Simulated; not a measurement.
# TiRu (Pm-3m): a series of runs, part 2 of 2

The steps go on from the part before.

### 3 Relaxation of cell and atoms, B3LYP

Contents of input:

```
crystal:
  lattice:
    - [3.067, 0.0, 0.0]
    - [0.0, 3.067, 0.0]
    - [0.0, 0.0, 3.067]
  atoms:
    - { symbol: Ru, position: [0.0, 0.0, 0.0] }
    - { symbol: Ti, position: [0.5, 0.5, 0.5] }
hamiltonian:
  xc: b3lyp
  pseudopotentials: { kind: paw }
kpoints:
  mp_grid: { grid: [5, 5, 5] }
scf:
  occupations: { method: fermi_dirac, width: 0.05 }
output:
  forces: true
  stress: true
  eigenvalues: true
relax:
  f_tol: 0.01
  max_steps: 40
  cell: { stress_tol: 0.05 }
```

Potentials or basis: built-in PAW.

What it wrote:

```text
GPUs: using 1 of 1 available (devices: 1).
Engine: dft, x86_64-unknown-linux-gnu
Pseudopotentials: kind: paw
Pseudopotential: Ru, paw, valence charge 16, recommended cutoff 420 eV (normal), Ru.paw
Pseudopotential: Ti, paw, valence charge 12, recommended cutoff 420 eV (normal), Ti.paw
Functional definition: B3LYP
  parameter a0 = 0.2
  parameter ax = 0.72
  parameter ac = 0.81
  exchange = (1 - a0 - ax)*slater_x + ax*b88_x + a0*exact_x
  correlation = (1 - ac)*vwn_rpa_c + ac*lyp_c
device memory: the entry about to start is reckoned to put 0.4 GiB on a device that reports 48.3 GiB free (of which the cap on the GPU budget leaves the run 18.0 GiB)
GPU FFT provider: cuFFT
GPU libraries: cuBLAS 13.8.2, cuFFT 12.4.0, cuSOLVER 12.3.4
Crystal: 2 atoms, lattice volume = 28.850 Å³
Basis set: ecut = 420 eV, 587 PW (Γ), exchange–correlation on 48×48×48 points (8 copies of the dense FFT grid, shifted against one another)
Bands: 18, of which v1, the nominal top of the filled ones, is band 14 counted from 1 (13 counted from 0)
Symmetry: 48 space group operations
Space group: Pm-3m (ITA 221), of the structure as read, at distance tolerance 3.1e-5 Å
k-points: 10 of 125
Non-local potential: Ru, projectors of the file, l = 0: 3, l = 1: 2, l = 2: 2, l = 3: 1
Non-local potential: Ti, projectors of the file, l = 0: 3, l = 1: 2, l = 2: 3, l = 3: 1
PAW form: soft (Blöchl's): semilocal exchange-correlation on the pseudo side does not see the compensation charge
PAW frozen core: Ru, regenerated for the run's functional, and the local potential with it (the file was generated under x = pbe(κ = 0.804, μ = 0.2195149727645171), c = pbe(β = 0.06672455060314922))
PAW frozen core: Ti, regenerated for the run's functional, and the local potential with it (the file was generated under x = pbe(κ = 0.804, μ = 0.2195149727645171), c = pbe(β = 0.06672455060314922))
PAW one-centre angular grid: Ru, 590 points (default); XC on 64 Gauss nodes
PAW one-centre angular grid: Ti, 590 points (default); XC on 64 Gauss nodes
Initial density: superposition of atomic densities (neutral atoms: chi_scale 0, normalization atom), corrected by the library's trained network
Initial wavefunctions: pseudopotential atomic-orbital guess
GPU buffer pool allocated for 13824 grid points (all kernels)
GPU transforms: local potential and band sums: pruned to the plane-wave sphere, on 24×24×24
Functional: x = 0.1 slater + 0.9 b88, c = 0.19 vwn_rpa + 0.81 lyp, warm-up for x = 0.08 slater + 0.72 b88 + 0.2 exact, c = 0.19 vwn_rpa + 0.81 lyp
SCF iter   1: F=—  HF=-8394.848433 eV  |F-HF|=—  |Δ(HF+E_count)|=         —  Δρ=1.32e-2  dr2=5.35e-2  ethr=1.77e-3  ⟨swp⟩=4.3  Hψ=661  notcnv=0
preconditioner: auto → none  [insulator: Δε(μ)=0.618 eV  Ē_g=4.280 eV  σ=0.050 eV  W_gap=0.50  n_scr=6 (ndim 8)  ℏωp=23.9 eV  f_vac=0.000  D(μ)=0.97/eV (n_scr^D=6)]
iter 2 solved again at ethr=4.08e-6 eV; its pass at ethr=1.91e-4 eV (dr2=1.14e-3 eV) is discarded
SCF iter   2: F=—  HF=-8394.836224 eV  |F-HF|=—  |Δ(HF+E_count)|=   1.22e-2  Δρ=3.29e-3  dr2=1.16e-3  ethr=4.08e-6  ⟨swp⟩=3.1  Hψ=831  notcnv=0
SCF iter   3: F=—  HF=-8394.836380 eV  |F-HF|=—  |Δ(HF+E_count)|=   1.56e-4  Δρ=1.52e-3  dr2=3.44e-4  ethr=4.08e-6  ⟨swp⟩=3.0  Hψ=364  notcnv=0
SCF iter   4: F=—  HF=-8394.836504 eV  |F-HF|=—  |Δ(HF+E_count)|=   1.24e-4  Δρ=4.69e-4  dr2=4.14e-5  ethr=1.23e-6  ⟨swp⟩=2.1  Hψ=324  notcnv=0
SCF iter   5: F=—  HF=-8394.836516 eV  |F-HF|=—  |Δ(HF+E_count)|=   1.19e-5  Δρ=1.03e-4  dr2=2.30e-6  ethr=1.48e-7  ⟨swp⟩=4.1  Hψ=377  notcnv=0
SCF iter   6: F=—  HF=-8394.836516 eV  |F-HF|=—  |Δ(HF+E_count)|=   2.67e-7  Δρ=3.72e-5  dr2=4.32e-7  ethr=8.22e-9  ⟨swp⟩=3.4  Hψ=360  notcnv=0
SCF iter   7: F=—  HF=-8394.836516 eV  |F-HF|=—  |Δ(HF+E_count)|=   3.11e-9  Δρ=1.92e-5  dr2=1.42e-7  ethr=1.54e-9  ⟨swp⟩=4.5  Hψ=433  notcnv=0
SCF iter   8: F=—  HF=-8394.836516 eV  |F-HF|=—  |Δ(HF+E_count)|=   2.18e-8  Δρ=8.87e-6  dr2=3.09e-8  ethr=5.07e-10  ⟨swp⟩=2.2  Hψ=324  notcnv=0
SCF iter   9: F=—  HF=-8394.836516 eV  |F-HF|=—  |Δ(HF+E_count)|=   2.69e-9  Δρ=7.75e-7  dr2=2.66e-10  ethr=1.10e-10  ⟨swp⟩=4.4  Hψ=373  notcnv=0
[... 257 lines left out ...]
Frozen-core exchange: fock
SCF iter   1: F=—  HF=-8396.529132 eV  |F-HF|=—  |Δ(HF+E_count)|=         —  Δρ=5.25e-7  dr2=3.48e-11  ethr=2.34e-11  ⟨swp⟩=10.8  Hψ=683  notcnv=0
preconditioner: auto → none  [insulator: Δε(μ)=1.116 eV  Ē_g=5.782 eV  σ=0.050 eV  W_gap=0.50  n_scr=6 (ndim 8)  ℏωp=23.7 eV  f_vac=0.000  D(μ)=0.96/eV (n_scr^D=6)]
SCF iter   2: F=-8396.529132 eV  HF=-8396.529132 eV  |F-HF|=1.66e-10  |Δ(HF+E_count)|=  1.64e-10  Δρ=3.47e-7  dr2=2.77e-12  ethr=1.00e-12  ⟨swp⟩=2.0  Hψ=321  notcnv=0
SCF 15 converged in 2 iterations: F = -8396.529132 eV  dr2 = 2.77e-12
  Residual-converged pass: ⟨swp⟩=4.0  Hψ=535  notcnv=0  max |occ|·‖R‖ = 9.5e-9 eV (tolerance 1.0e-8 eV)  dr2=3.31e-12  dr2_onsite=1.41e-12  max |Δocc| = 1.3e-15
hybrid outer 2: dexx = +9.004e-12 eV, tail = 8.48e-12 eV, Δε = 1.24e-5 eV (about 1.00e-6 eV left of the loop's levels)
relax step   5: F+E_penalty+E_count = -8396.52913163 eV  Δ(F+E_penalty+E_count) = -1.336e-4 eV  max|allowed force component| = 2.550e-24 eV/Å  Δτ_max = 0.0000 Å  P = -0.000 GPa  Ω = 29.356 Å³  stress off target by 3.69e-4 GPa  SCF on the basis re-selected at this cell (its energy is not comparable with the rows above)  (9 SCF iters)
basis re-selected at this cell: Δ(F+E_penalty+E_count) = -1.336e-4 eV, ΔP = -0.000 GPa vs the last step (what re-selecting the basis moved, of the pressure what is left beyond the Pulay correction that the steps carried, after the strain that the cell walked since its last selection, with what the two solves' SCF thresholds leave and, on support functions, any second-order correction that the steps lacked; it is no measure of the basis error at this ecutwfc). This SCF's stress stands 3.69e-4 GPa from its target on what of the cell is left free (relax.cell.stress_tol is 5.00e-2 GPa) and its largest allowed force component is 2.55e-24 eV/Å (relax.f_tol is 1.00e-2 eV/Å): within both
hybrid SCF converged: 2 outer / 9 inner (+0 warm-up), last move |dexx| = 9.00e-12 eV, tail = 8.48e-12 eV
Stability not checked: this state was not tested for a lower state beside it, because the functional holds exact exchange (a hybrid, or Hartree-Fock), whose exchange loop this test does not read (fock_operator; see scf.lower_state_search)
Free energy (F): -8396.529132 eV
Frozen-core exchange: fock
Harris-Foulkes:  -8396.529132 eV  (|F-HF|=1.66e-10)
Internal energy: -8396.522417 eV  (E = F + TS)
E sigma→0 (E₀):  -8396.525774 eV
Entropy (-TS):   -0.006715 eV (-3.357 meV/atom)
Fermi energy:    18.976460 eV
--- Per-component energies (eV) ---
  E_band       = -274.754300
  E_kinetic    = 789.144064
  E_local      = -2099.831369  (includes V_loc(G=0)·N_el)
  E_nonlocal   = 347.237544
  E_hartree    = 748.153389
  E_xc         = -235.437239
  E_vxc        = -293.922942  (∫ρ·V_xc dr)
  E_exx        = -84.752164  (= α·E_x^exact, valence–valence)
  E_paw        = -4493.127328  (= ΣΔE_a)
  E_vpaw       = -344.183981  (= ΣTr[D̂ρ^β])
  E_aug_tail   = -0.000112  (compensation charges beyond the density's cutoff)
  E_ewald      = -3367.536728
  E_core_change = -0.372474  (= ΣΔE_core)
  E_smearing   = -0.006715  (= −TS)
  E_closure    = -0.000000  (closes the sum)
  Σ components = -8396.529132   (vs F -8396.529132, Δ=0.00e0)
--- Forces (eV/Å), atoms counted from 1 ---
  atom   1  Ru    -0.00000000    -0.00000000     0.00000000
  atom   2  Ti     0.00000000    -0.00000000     0.00000000
  max |Σ_I F_I| component: 4.83e-24 eV/Å
--- Stress (GPa, compression-positive) ---
       -0.000369      -0.000000      -0.000000
       -0.000000      -0.000369      -0.000000
       -0.000000      -0.000000      -0.000369
  P = ⅓ Tr σ = -0.0004 GPa (-0.004 kbar)
--- Band table (eV; the first three rows and the last of 10) ---
  k-point 0: bands = ["-57.3274", "-42.4441", "-26.1523", "-26.1523", "-26.1523", "-17.3262", "-17.3262", "-17.3262", "10.8849", "13.4572", "13.4572", "16.8478", "16.8478", "16.8478", "21.5201", "21.5201", "22.9653", "22.9653"]
  k-point 1: bands = ["-57.3230", "-42.4385", "-26.2053", "-26.1447", "-26.1447", "-17.4141", "-17.3291", "-17.3291", "11.7469", "13.9037", "14.0659", "16.7427", "16.7427", "17.1475", "20.6741", "21.7504", "21.7741", "21.7741"]
  k-point 2: bands = ["-57.3159", "-42.4295", "-26.2907", "-26.1324", "-26.1324", "-17.5544", "-17.3338", "-17.3338", "13.5992", "14.9576", "15.1696", "16.6192", "16.6192", "17.7719", "18.6581", "20.4017", "20.4017", "21.6563"]
  k-point 9: bands = ["-57.2945", "-42.3892", "-26.2772", "-26.2730", "-26.2730", "-17.5105", "-17.5105", "-17.5000", "14.4432", "14.8076", "14.8076", "16.8556", "16.8829", "16.8829", "20.6481", "20.6481", "22.5917", "22.5917"]
--- Relaxed structure (4 steps of the walk, 4 accepted, 1 SCFs on fresh bases) ---
  F+E_penalty+E_count = -8396.52913163 eV   max|allowed force component| = 2.550e-24 eV/Å   (the final SCF, on the basis selected at the relaxed cell)
  cell:  # Å, volume = 29.3564 Å³
    - [3.084852337323448, -1.143520904479921e-34, -6.319457630020619e-35]
    - [-1.143520904479921e-34, 3.084852337323448, 3.209883240645393e-35]
    - [-3.199852355518376e-34, 3.209883240645393e-35, 3.084852337323448]
  atoms:
    - { symbol: Ru, position: [-3.270585303879558e-37, -3.2705853038721218e-37, 2.379664004464217e-48] }
    - { symbol: Ti, position: [0.5, 0.5, 0.5] }
```

Run time: 52 s. Hardware: 1 × NVIDIA H100 80GB HBM3 with 2 threads of AMD EPYC 7R13 (Zen 3), shared host; peak memory 1.8 GiB.

What came out:

| Property | Result |
| --- | --- |
| Free energy | -8396.5291 eV |
| Relaxed volume | 14.68 Å³/atom |
| Relaxed cell | a = 3.085 Å, b = 3.085 Å, c = 3.085 Å, α = 90.00°, β = 90.00°, γ = 90.00° |
| Space group after relaxing (to 0.05 Å) | Pm-3m (No. 221) |
| Energy gained by relaxing | 3.2 meV/atom |
| Ionic steps | 5 |
| Pressure after relaxing | 0.0 GPa |
| Band gap on the k mesh | none (metal or under the smearing width) |

The path:
| step | energy change (eV) | largest force (eV/Å) | volume (Å³) |
| --- | --- | --- | --- |
| 1 | 0.0000 | 0.0000 | 28.85 |
| 2 | -0.0010 | 0.0000 | 29.82 |
| 3 | -0.0062 | 0.0000 | 29.37 |
| 4 | -0.0062 | 0.0000 | 29.36 |
| 5 | -0.0063 | 0.0000 | 29.36 |

Final structure:
```cif
data_structure
_symmetry_space_group_name_H-M 'P 1'
_symmetry_Int_Tables_number 1
_cell_length_a 3.0849
_cell_length_b 3.0849
_cell_length_c 3.0849
_cell_angle_alpha 90.000
_cell_angle_beta 90.000
_cell_angle_gamma 90.000
_cell_volume 29.36
loop_
_atom_site_label
_atom_site_type_symbol
_atom_site_fract_x
_atom_site_fract_y
_atom_site_fract_z
_atom_site_occupancy
Ru1 Ru 0.00000 0.00000 0.00000 1
Ti1 Ti 0.50000 0.50000 0.50000 1
```

Caveat: the k mesh is coarse (spacing up to 0.41 Å⁻¹), so the values aren't converged, least of all with exact exchange; the plane-wave basis is chosen anew once the cell has moved, so the energies of steps on either side of that aren't comparable; the PAW data sets come from PBE, with cores solved anew for the run's functional, which leaves a small shift of forces and pressure. Zero-point motion and thermal expansion aren't in these numbers.

### 4 Relaxation of cell and atoms, HSE06

Changes to input since step 3:

```diff
@@ -9,3 +9,3 @@
 hamiltonian:
-  xc: b3lyp
+  xc: hse06
   pseudopotentials: { kind: paw }
```

Run time: 60 s. Hardware: 1 × NVIDIA H100 80GB HBM3 with 2 threads of AMD EPYC 7R13 (Zen 3), shared host; peak memory 1.8 GiB.

The run converged. Its results:

```yaml
Free_energy: -8381.3234 eV
Relaxed_volume: 14.25 Å³/atom
Relaxed_cell: a = 3.054 Å, b = 3.054 Å, c = 3.054 Å, α = 90.00°, β = 90.00°, γ = 90.00°
Space_group_after_relaxing_to_0.05_Å: Pm-3m (No. 221)
Energy_gained_by_relaxing: 1.5 meV/atom
Ionic_steps: 5
Pressure_after_relaxing: 0.0 GPa
Band_gap_on_the_k_mesh: none (metal or under the smearing width)
```

The path:
| step | energy change (eV) | largest force (eV/Å) | volume (Å³) |
| --- | --- | --- | --- |
| 1 | 0.0000 | 0.0000 | 28.85 |
| 2 | -0.0017 | 0.0000 | 28.24 |
| 3 | -0.0031 | 0.0000 | 28.50 |
| 4 | -0.0031 | 0.0000 | 28.49 |
| 5 | -0.0030 | 0.0000 | 28.49 |

Final structure:
```
Ru Ti
1.0
     3.05420    0.00000    0.00000
     0.00000    3.05420    0.00000
     0.00000    0.00000    3.05420
Ru Ti
1 1
Direct
  0.00000 0.00000 0.00000
  0.50000 0.50000 0.50000
```

Levels at points of the mesh, in eV from the Fermi level:
| k point | band 12 | band 13 | band 14 | band 15 | band 16 | band 17 |
| --- | --- | --- | --- | --- | --- | --- |
| (0.00, 0.00, 0.00) | -1.84 | -1.84 | -1.84 | 2.60 | 2.60 | 4.16 |

Caveat: the k mesh is coarse (spacing up to 0.41 Å⁻¹), so the values aren't converged, least of all with exact exchange; the plane-wave basis is chosen anew once the cell has moved, so the energies of steps on either side of that aren't comparable; the PAW data sets come from PBE, with cores solved anew for the run's functional, which leaves a small shift of forces and pressure.

### 5 Overview

```csv
task,level,cell,gap on the mesh (eV),pressure (GPa),relaxed volume (Å³/atom)
single point,B3LYP,as given,none,4.1,-
relaxation of cell and atoms,B3LYP,relaxed,none,0.0,14.68
relaxation of cell and atoms,HSE06,relaxed,none,0.0,14.25
```

Alike in all rows: potentials or basis built-in PAW; no spin polarisation; k mesh 5 × 5 × 5; cutoff (eV) 420; smearing fermi-dirac 0.05 eV; the mesh is coarse, so values aren't converged.

Caveats: all runs use coarse meshes; the PAW data sets come from PBE, with cores solved anew for the run's functional, which leaves a small shift of forces and pressure; the plane-wave basis is chosen anew once the cell has moved, so the energies of steps on either side of that aren't comparable (some runs); the thresholds are loose for stress (some runs).

Total energies depend on the potentials used, so only differences within one code and one set of settings carry meaning.
